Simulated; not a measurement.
## Li5BO4: which input changes reach the field gradients?

Cell: a computed structure from the Materials Project (it need not be an observed phase).

Space group Pmmn:1 (No. 59); a = 5.9749, b = 6.0905, c = 4.5748 Å.

| site | Wyckoff | site symmetry | x | y | z |
| --- | --- | --- | --- | --- | --- |
| Li1 | 8g | 1 | 0.7601 | 0.8020 | 0.2581 |
| Li3 | 2b | mm2 | 0.5000 | 0.0000 | 0.8222 |
| B | 2a | mm2 | 0.0000 | 0.0000 | 0.7793 |
| O13 | 4e | m.. | 0.0000 | 0.7917 | 0.9668 |
| O14 | 4f | .m. | 0.7873 | 0.0000 | 0.5952 |

One atom of each set is listed.

Reference run. All values are calculated (DFT, PBE, plane waves and PAW, scalar-relativistic, 420 eV cutoff, Γ-centred 4×4×5 k-points, Fermi–Dirac smearing 0.02 eV), not measured.

It gives V_zz (10²¹ V/m²) O13 7.05 (η 0.20), Li1 0.24 (η 0.48), B -0.11 (η 0.03), among others. Each of these runs changes the input as listed (caps on SCF iterations aside):

A. scf.occupations.method: fermi_dirac → cold; scf.occupations.width: 0.02 → 0.05; scf.initial_density.chi_scale: not typed → 0.3
B. basis.ecutwfc: not typed → 25.7 Ry

Q: Which of these changes matter for the gradients?

A: 

| run | O13 V_zz (η) | Li1 V_zz (η) | B V_zz (η) | largest change of a gradient tensor, all atoms | note |
| --- | --- | --- | --- | --- | --- |
| A | 7.05 (0.20) | 0.24 (0.48) | -0.11 (0.03) | 0.00 | converged |
| B | 6.94 (0.20) | 0.25 (0.48) | -0.11 (0.09) | 0.12 | converged; cutoff below the recommended one |

Run B moves them most, on O14 (V_zz from 6.72 to 6.59).

On the reference run: With these PAW files V_zz is typically within 2 to 3 % of all-electron values, but misses above 10 % occur on Li.

Run times: 3 timed runs behind this (inputs of 20 atoms) took 22 to 33 s of wall time each, on one thread of Arm Neoverse V1. Launch command: `dft run input.yaml --threads 1 --pin off --max-ram 2560MiB --backend cpu --events-out ev --progress --plain --runs-dir out`. The hosts were shared with other jobs. The program was a development build.
